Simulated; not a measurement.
Will Si and Ge mix in Si?

Level of theory: DFT PBE, scalar-relativistic, plane waves, PAW. (420 eV cutoff, 6×6×6 k-mesh, Gaussian smearing of 0.10 eV, no spin polarisation)

Reference structure (relaxed):

```
Si
1.0
     5.47009    0.00000    0.00000
     0.00000   -5.47009    0.00000
     0.00000    0.00000   -5.47009
Si
8
Direct
  0.25000 0.25000 0.25000
  0.75000 0.75000 0.25000
  0.75000 0.25000 0.75000
  0.25000 0.75000 0.75000
  0.00000 0.50000 0.50000
  0.50000 0.00000 0.50000
  0.50000 0.50000 0.00000
  0.00000 0.00000 0.00000
```

Ge takes some of the 8 Si sites (atoms counted from 1 above); cell and atoms relax within the symmetry of each ordered start. Mixing energies are taken at zero smearing, per mixed site, over the two end members in this structure (Fd-3m (227); 20.46 and 23.90 Å³/atom), which needn't be the usual structure of either.

The lowest cell of each fraction:

```tsv
x(Ge)	sites with Ge	ΔH (meV/site)
0.250	3 7	12.8
0.500	1 2 5 6	18.1
0.750	1 3 4 5 6 8	14.5
0.875	1 2 4 5 6 7 8	9.4
```

Task: Read these as a regular solution, ΔH = Ω x(1 − x). What Ω does each fraction give, and does one Ω describe them?

Result:
```json
{"x(Ge)": "0.250", "x(1 − x)": "0.1875", "Ω (meV)": "68", "ideal entropy (k_B/site)": "0.562"}
{"x(Ge)": "0.500", "x(1 − x)": "0.2500", "Ω (meV)": "72", "ideal entropy (k_B/site)": "0.693"}
{"x(Ge)": "0.750", "x(1 − x)": "0.1875", "Ω (meV)": "77", "ideal entropy (k_B/site)": "0.562"}
{"x(Ge)": "0.875", "x(1 − x)": "0.1094", "Ω (meV)": "86", "ideal entropy (k_B/site)": "0.377"}
```

A least-squares fit gives Ω = 74 meV. The values spread by 18 meV, so the parabola is a rough summary: ordered cells differ in their arrangement as well as their fraction, and the curve can be lopsided.

Task: What does that say about mixing at finite temperature?

Result: Ω > 0 means a miscibility gap at low temperature. With ideal entropy the free energy Ωx(1 − x) + k_BT[x ln x + (1 − x) ln(1 − x)] loses its double well at T_c = Ω/2k_B = 430 K. At 1000 K the spinodal, x(1 − x) = k_BT/2Ω, has no solution, so the solution is stable at all fractions. The end members differ by 5.3 % in mean lattice spacing, so strain energy is a likely large part of Ω. The estimate takes small ordered cells for a random alloy and leaves out vibrations, short-range order, melting and other structures, so it gives a scale, not a phase diagram.

Cost: 8 runs of about 3.6 core-minutes in all, on AMD EPYC 9R45 (Zen 5) (shared hosts).